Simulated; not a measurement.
The calculation used DFT PBE, scalar-relativistic, plane waves, PAW. Settings: cutoff 420 eV, Γ-centred meshes spaced at most about 0.3 Å⁻¹, and about 0.25 Å⁻¹ or finer for metals (2π included), Gaussian smearing. Spin is collinear.

Temperature and zero-point effects are left out.

Problem. Order these relaxed structures of ZrCoF6 by energy, lowest first, with the energy over the lowest of them.
1.
(parallel moments up to 2.6 μB)
```xyz
8
Lattice="0.0000 4.0653 4.0653 4.0653 0.0000 4.0653 4.0653 4.0653 0.0000" Properties=species:S:1:pos:R:3 pbc="T T T"
Zr    4.0653    4.0653    4.0653
Co    0.0000    0.0000    0.0000
F     2.0405    4.0653    4.0653
F     4.0653    2.0405    4.0653
F     6.0900    4.0653    4.0653
F     4.0653    6.0900    4.0653
F     4.0653    4.0653    2.0405
F     4.0653    4.0653    6.0900
```

2.
(parallel moments up to 2.6 μB)
```xyz
8
Lattice="2.8919 1.6697 4.6644 -2.8919 1.6697 4.6644 0.0000 -3.3393 4.6644" Properties=species:S:1:pos:R:3 pbc="T T T"
Zr    0.0000    0.0000    6.9965
Co    0.0000    0.0000    0.0000
F    -1.4215   -0.8439    8.1653
F    -0.0201    1.6530    8.1653
F     1.4416   -0.8091    8.1653
F     1.4215    0.8439    5.8278
F     0.0201   -1.6530    5.8278
F    -1.4416    0.8091    5.8278
```

Solution. 2 (0 meV/atom), 1 (23 meV/atom). Forms: cell 2 R-3; cell 1 Fm-3m. Counting F atoms around Co and Zr (those within 1.25 times the shortest such distance or 1.15 times the sum of covalent radii, 1.27 where that leaves under three): cell 2 has Zr 6, Co 6; cell 1 has Zr 6, Co 6. Origin: cell 1 and cell 2, each reached from a cell as deposited in COD, among other starts.

For metals, differences of a few meV/atom aren't resolved. In such compounds of Co a zero gap at this level may well be an artefact, since no Hubbard U is applied. The magnetic state reached may not be the lowest. Cells relaxed within their symmetry can be saddle points. Some candidate types were left out of the draw beforehand, so a known form may be missing.
